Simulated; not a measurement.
# NbPd3 (I4/mmm): reference runs

How does NbPd3 come out in PBEsol? The cell is run as given and disturbed.

Program: an electronic-structure code. These are calculated values, not measurements. Logs are shortened: lines on timing, memory, paths and dates and some standing lists are left out, and cuts for length are marked.

## (1) The structure

Symmetry: I4/mmm, No. 139, tetragonal system. The conventional cell has a = 3.870 Å, b = 3.870 Å, c = 7.960 Å, α = 90.00°, β = 90.00°, γ = 90.00°. Pd (site symmetry 4/mmm) has 4 Nb at 2.74 Å and 8 Pd at 2.78 Å as nearest neighbours. Pd (site symmetry -4m2) is surrounded by 8 Pd at 2.74 to 2.78 Å and 4 Nb at 2.78 Å. Nb (site symmetry 4/mmm) has 12 Pd at 2.74 to 2.78 Å as nearest neighbours.

## (2) Single point, PBEsol

input.yaml reads:

```yaml
crystal:
  lattice:
    - [-1.935, 1.935, 3.98]
    - [1.935, -1.935, 3.98]
    - [1.935, 1.935, -3.98]
  atoms:
    - { symbol: Pd, position: [0.5, 0.5, 0.0] }
    - { symbol: Pd, position: [0.25, 0.75, 0.5] }
    - { symbol: Pd, position: [0.75, 0.25, 0.5] }
    - { symbol: Nb, position: [0.0, 0.0, 0.0] }
kpoints:
  mp_grid: { grid: [10, 10, 10] }
scf:
  occupations: { method: fermi_dirac, width: 0.05 }
hamiltonian:
  xc: pbesol
  pseudopotentials: { kind: all_electron, lapw: { basis_error: 0.001 } }
output:
  forces: true
  stress: true
  eigenvalues: true
  populations: true
```

Potentials or basis: all-electron LAPW, scalar-relativistic.

On the command line:

```console
dft run input.yaml --threads 2 --pin off --max-ram 8192MiB --backend cpu --events-out ev --progress --plain --runs-dir out
```

Standard output:

```text
Warning: RAYON_NUM_THREADS=2 ignored (pool sized by the plan → 2); use --threads N
Pd: projections on atomic orbitals take those of the free atom 1s2 2s2 2p6 3s2 3p6 3d10 4s2 4p6 4d10, of charge +0.00 (hamiltonian.pseudopotentials.projection_atoms)
Nb: projections on atomic orbitals take those of the free atom 1s2 2s2 2p6 3s2 3p6 3d10 4s2 4p6 4d4 5s1, of charge +0.00 (hamiltonian.pseudopotentials.projection_atoms)
LAPW: plane waves up to 8.418 Å⁻¹, error target 1.0e-3 eV per atom; small_component_spin mean_spin; Nb in spheres of 1.368 Å, 29 of its electrons in bands, Dirac shells []; Pd in spheres of 1.368 Å, 28 of its electrons in bands, Dirac shells [] (how accurate: hamiltonian.pseudopotentials.lapw.basis_error, Limitations)
Engine: dft, aarch64-unknown-linux-gnu
Pseudopotentials: kind: all_electron
Pseudopotential: Pd, LAPW, valence charge 28, lapw/all_electron/scalar/gaussian/Pd, Koelling and Harmon's equation, gaussian nucleus
Pseudopotential: Nb, LAPW, valence charge 29, lapw/all_electron/scalar/gaussian/Nb, Koelling and Harmon's equation, gaussian nucleus
Functional definition: PBEsol
  exchange = pbesol_x
  correlation = pbesol_c
Crystal: 4 atoms, lattice volume = 59.608 Å³
Basis set: ecut = 269.9580556167693 eV, 591 PW (Γ), FFT grids on a1+a3, a2+a3, a3, exchange–correlation at level 2
Bands: 68, of which v1, the nominal top of the filled ones, is band 57 counted from 1 (56 counted from 0)
Symmetry: 16 space group operations
Space group: I4/mmm (ITA 139), of the structure as read, at distance tolerance 3.9e-5 Å
k-points: 102 of 1000
Non-local potential: Pd, projectors of the file, none
Non-local potential: Nb, projectors of the file, none
Initial density: superposition of atomic densities (chi_scale 0.1, normalization cell, long waves kept (reshape's long-wave potential 0.00 eV rms))
Initial wavefunctions: plane waves of lowest kinetic energy (no species holds an atomic orbital)
Functional: x = pbesol(κ = 0.804, μ = 0.12345679012345678), c = pbesol(β = 0.046)
iter 1 solved again at ethr=5.47e-3 eV; its pass at ethr=1.00e-1 eV (dr2=6.18e0 eV) is discarded
[... 24 lines left out ...]
  E_band       = -13021.356789
  E_kinetic    = 537124.764684
  E_xc         = -14749.605389
  E_electrostatic = -1037987.420366  (all electrons and nuclei)
  E_smearing   = -0.014576  (= −TS)
  E_closure    = 0.000000  (closes the sum)
  E_atoms      = -515586.147751  (free atoms, spherical and without spin; not in F)
  Σ components = -515612.275647   (vs F -515612.275647, Δ=0.00e0)
  Basis errors (estimates in eV, not in F): energy 1.9e-4 per atom: plane waves 1.6e-4 (8.0e-5 summed), levels above the bands 5.2e-106, relativity 2.3e-8, radial functions 3.5e-5, core shells 4.4e-7; eigenvalues (radial functions only) 1.5e-6; not estimated: angular momenta, meshes, grids; target (lapw.basis_error) 1.0e-3; muffin-tin radii Nb 1.368 Å, Pd 1.368 Å
--- Forces (eV/Å), atoms counted from 1 ---
  atom   1  Pd    -0.00000000     0.00000000    -0.00000000
  atom   2  Pd     0.00000000     0.00000000     0.00000000
  atom   3  Pd     0.00000000     0.00000000     0.00000000
  atom   4  Nb    -0.00000000     0.00000000     0.00000000
  max |Σ_I F_I| component: 2.22e-16 eV/Å
--- Stress (GPa, compression-positive) ---
        1.123759       0.000000       0.000000
        0.000000       1.123759       0.000000
        0.000000       0.000000       0.825011
  P = ⅓ Tr σ = 1.0242 GPa (10.242 kbar)
--- Band table (eV; the first three rows and the last of 102) ---
  k-point 0: bands = ["-321.1302", "-321.1302", "-321.1232", "-302.4114", "-302.4114", "-302.4065", "-302.4065", "-302.4065", "-302.4065", "-302.3974", "-302.3832", "-302.3750", "-302.3750", "-302.3556", "-302.3556", "-302.3167", "-302.3167", "-302.2892", "-170.9974", "-170.9973", "-170.9951", "-170.9837", "-170.9837", "-62.0316", "-61.9820", "-61.9673", "-32.8572", "-27.8824", "-27.8329", "-27.8329", "-27.8226", "-27.8226", "-27.7767", "-27.6118", "-27.6118", "-27.5302", "-8.9174", "-8.9174", "-8.9027", "14.9197", "16.5916", "16.9500", "17.6670", "17.6782", "18.6600", "18.6600", "18.8945", "18.8945", "19.2447", "19.9387", "19.9387", "20.4583", "20.6611", "21.2801", "22.4181", "23.4110", "23.9018", "24.1299", "24.1299", "25.2635", "25.7683", "31.2542", "31.2542", "31.7548", "32.1879", "32.1879", "33.9064", "34.1155"]
  k-point 1: bands = ["-321.1302", "-321.1302", "-321.1232", "-302.4114", "-302.4114", "-302.4065", "-302.4065", "-302.4065", "-302.4065", "-302.3974", "-302.3832", "-302.3750", "-302.3750", "-302.3556", "-302.3556", "-302.3167", "-302.3167", "-302.2892", "-170.9974", "-170.9973", "-170.9951", "-170.9837", "-170.9837", "-62.0292", "-61.9838", "-61.9678", "-32.8575", "-27.8796", "-27.8404", "-27.8345", "-27.8223", "-27.8112", "-27.7607", "-27.6337", "-27.6107", "-27.5316", "-8.9266", "-8.9203", "-8.9029", "15.1812", "16.7557", "17.1236", "17.8193", "17.8280", "18.4818", "18.7008", "18.8167", "18.9460", "19.3591", "19.8678", "19.8946", "20.5061", "20.6688", "21.1612", "22.1759", "22.9681", "23.4351", "23.6502", "24.1054", "25.1762", "26.6764", "30.7088", "30.8353", "30.8939", "30.9756", "33.7733", "33.8609", "34.7793"]
  k-point 2: bands = ["-321.1302", "-321.1302", "-321.1232", "-302.4114", "-302.4114", "-302.4065", "-302.4065", "-302.4065", "-302.4065", "-302.3974", "-302.3832", "-302.3750", "-302.3750", "-302.3556", "-302.3556", "-302.3167", "-302.3167", "-302.2892", "-170.9974", "-170.9973", "-170.9951", "-170.9837", "-170.9837", "-62.0226", "-61.9888", "-61.9694", "-32.8581", "-27.8776", "-27.8696", "-27.8328", "-27.8230", "-27.7542", "-27.7360", "-27.6903", "-27.6080", "-27.5357", "-8.9455", "-8.9276", "-8.9032", "15.8997", "17.1074", "17.6801", "18.0362", "18.1553", "18.2091", "18.2500", "18.9220", "19.2855", "19.6025", "19.9085", "19.9456", "20.2033", "20.6206", "20.8652", "21.8090", "21.8951", "23.0938", "23.2853", "23.9996", "24.3891", "28.2790", "29.2465", "29.3535", "30.6013", "30.7526", "32.3796", "33.8997", "36.2287"]
  k-point 101: bands = ["-321.1302", "-321.1302", "-321.1232", "-302.4114", "-302.4114", "-302.4065", "-302.4065", "-302.4065", "-302.4065", "-302.3974", "-302.3832", "-302.3750", "-302.3750", "-302.3556", "-302.3556", "-302.3167", "-302.3167", "-302.2892", "-170.9974", "-170.9973", "-170.9951", "-170.9837", "-170.9837", "-62.0216", "-61.9820", "-61.9772", "-32.8620", "-27.8993", "-27.8993", "-27.8158", "-27.7741", "-27.7448", "-27.7448", "-27.6230", "-27.6230", "-27.5916", "-8.9198", "-8.9131", "-8.9131", "16.4503", "16.6770", "16.9674", "16.9674", "17.0784", "17.1408", "17.8368", "18.1558", "19.9532", "20.4266", "20.4266", "20.6955", "21.2899", "21.2899", "21.4066", "21.6945", "22.4163", "24.3695", "24.7094", "24.9039", "24.9039", "25.6470", "25.7946", "25.7946", "33.6378", "34.4729", "34.5131", "34.7752", "34.7752"]
--- Löwdin populations: 4 sites ---
  site symbol       q [e]
     0     Pd     45.2533
     1     Pd     45.2441
     2     Pd     45.2441
     3     Nb     41.9747
  spilling = 0.007172 (of n_electrons = 179.000000)
```

It took 86 s on 2 threads of Arm Neoverse V1, shared host; peak memory 1.2 GiB.

What came out:

```yaml
Free_energy: -515612.2756 eV
Pressure: 1.0 GPa
Band_gap_on_the_k_mesh: none (metal or under the smearing width)
```

## (3) Single point, PBEsol (atoms moved at random, drawn with an rms of 0.05 Å)

Changes to input.yaml since step 2:

```diff
@@ -6,6 +6,6 @@
   atoms:
-    - { symbol: Pd, position: [0.5, 0.5, 0.0] }
-    - { symbol: Pd, position: [0.25, 0.75, 0.5] }
-    - { symbol: Pd, position: [0.75, 0.25, 0.5] }
-    - { symbol: Nb, position: [0.0, 0.0, 0.0] }
+    - { symbol: Pd, position: [0.516234, 0.506103, 0.01283] }
+    - { symbol: Pd, position: [0.250044, 0.748109, 0.501673] }
+    - { symbol: Pd, position: [0.74844, 0.256002, 0.507109] }
+    - { symbol: Nb, position: [0.005893, 0.019316, 0.030367] }
 kpoints:
```

Potentials or basis: all-electron LAPW, scalar-relativistic.

On the command line:

```console
dft run input.yaml --threads 2 --pin off --max-ram 8192MiB --backend cpu --events-out ev --progress --plain --runs-dir out
```

Run time: 16 min. Hardware: 2 threads of Arm Neoverse V1, shared host; peak memory 4.1 GiB.

It converged, with:

| Quantity | Value |
| --- | --- |
| Free energy | -515612.2320 eV |
| Pressure | 1.5 GPa |
| Largest force | 0.606 eV/Å |
| Band gap on the k mesh | none (metal or under the smearing width) |

Forces in eV/Å, atoms in the order of the input:
```
Pd   0.237 -0.233 -0.507
Pd   0.406  0.127  0.236
Pd  -0.109  0.225  0.160
Nb  -0.533 -0.119  0.111
```

Stress tensor (GPa, compression positive):
```
 1.54 -0.12 -0.18
-0.12  1.69  0.15
-0.18  0.15  1.38
```

Levels at points of the mesh, in eV from the Fermi level:
| k point | band 54 | band 55 | band 56 | band 57 | band 58 | band 59 | band 60 | band 61 |
| --- | --- | --- | --- | --- | --- | --- | --- | --- |
| (0.00, 0.00, 0.00) | -1.51 | -0.37 | 0.62 | 1.11 | 1.33 | 1.35 | 2.50 | 2.96 |
| (0.00, 0.00, -0.50) | -1.78 | -1.15 | 0.36 | 0.58 | 0.90 | 1.24 | 1.63 | 1.69 |
| (0.00, -0.50, 0.00) | -2.23 | -1.30 | -1.08 | -0.52 | -0.05 | 1.01 | 1.74 | 2.26 |
| (0.00, -0.50, -0.50) | -2.21 | -1.23 | -1.12 | -0.52 | -0.10 | 1.01 | 1.71 | 2.22 |
| (-0.50, 0.00, 0.00) | -2.23 | -1.24 | -1.11 | -0.52 | -0.08 | 1.02 | 1.73 | 2.24 |
| (-0.50, 0.00, -0.50) | -2.20 | -1.26 | -1.10 | -0.54 | -0.13 | 1.02 | 1.69 | 2.21 |
| (-0.50, -0.50, 0.00) | -1.79 | -1.15 | 0.33 | 0.57 | 0.93 | 1.25 | 1.65 | 1.69 |
| (-0.50, -0.50, -0.50) | -1.36 | -1.10 | -0.37 | 1.53 | 1.89 | 2.11 | 2.12 | 2.85 |
